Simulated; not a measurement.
## Computed properties of AgPt$_{3}$

```
Ag Pt
1.0
     3.90000    0.00000    0.00000
     0.00000    3.90000    0.00000
     0.00000    0.00000    3.90000
Ag Pt
1 3
Direct
  0.00000 0.00000 0.00000
  0.00000 0.50000 0.50000
  0.50000 0.00000 0.50000
  0.50000 0.50000 0.00000
```

Atom numbers follow the list: Ag1, Pt2, Pt3, Pt4.

The cell comes from COD entry 1509516, which wasn't checked; take it as a given geometry. It is an old determination, and later ones may differ.

Spin polarisation is left out, and whether a magnetic state lies lower isn't shown here.

No spin–orbit coupling, which matters for the heavy atoms here.

Level of theory: DFT, PBE, all-electron LAPW, scalar-relativistic.

Sampling and basis: a Γ-centred 9×9×9 k mesh, Fermi–Dirac smearing of 0.08 eV, basis error target 0.5 meV/atom, no spin polarisation.

- Pressure at this cell: 18.78 GPa
- Volume per atom: 14.83 Å³

Question: Band gap: what does the calculation give?

Answer: none: with an odd electron count and no spin polarisation the bands can't all be full, a metal in this set-up (spin order or a larger cell could open a gap).

Question: Give the computed value. Löwdin charges (with 0.52 e of the cell spilling out of the atomic basis, so their sizes and signs hang on that basis).

Answer: Ag1 0.41, Pt2 0.03 e.

Question: Density of states at the Fermi level (0.2 eV bin): what does the calculation give?

Answer: 3.09 states/eV per cell.

Timing: the run behind this (4 atoms in its input) took 69 s on one thread (processor not recorded). The program was a development build.
